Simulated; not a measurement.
Sn$_{2}$Pt under pressure

All numbers below come from DFT PBEsol, scalar-relativistic, plane waves, PAW. Cutoff 420 eV, 12×12×12 k-points (Γ-centred), Fermi-Dirac smearing of 0.15 eV. No spin polarisation. Phonons by linear response, acoustic sum rule imposed.

Equilibrium structure at this level:
```
Sn Pt
1.0
     0.00000    3.22859    3.22859
     3.22859    0.00000    3.22859
     3.22859    3.22859    0.00000
Sn Pt
2 1
Cartesian
  1.6143 1.6143 1.6143
  4.8429 4.8429 4.8429
  0.0000 0.0000 0.0000
```

In a metal, frequencies and elastic constants depend on the k mesh and the smearing, soft modes and shear constants most. Spin–orbit coupling is left out, which matters for heavy elements.

The cell is relaxed again at 2 and 6 GPa. How do volume, gap and optical modes at Γ (cm⁻¹, counted from the lowest optical one; a degenerate one stands once) change?

## Answers

```
          0 GPa  2 GPa  6 GPa
    V/V0  1.000  0.982  0.951
gap (eV)   0.00   0.00   0.00
  mode 1    130    136    147
  mode 4    143    148    158
```

Cost: 3 timed runs behind this (PBEsol phonon) took 79 to 99 s of wall time each, on one thread of Arm Neoverse V1 or Arm Neoverse V2. The hosts were shared, so the times are rough. The program was a development build.
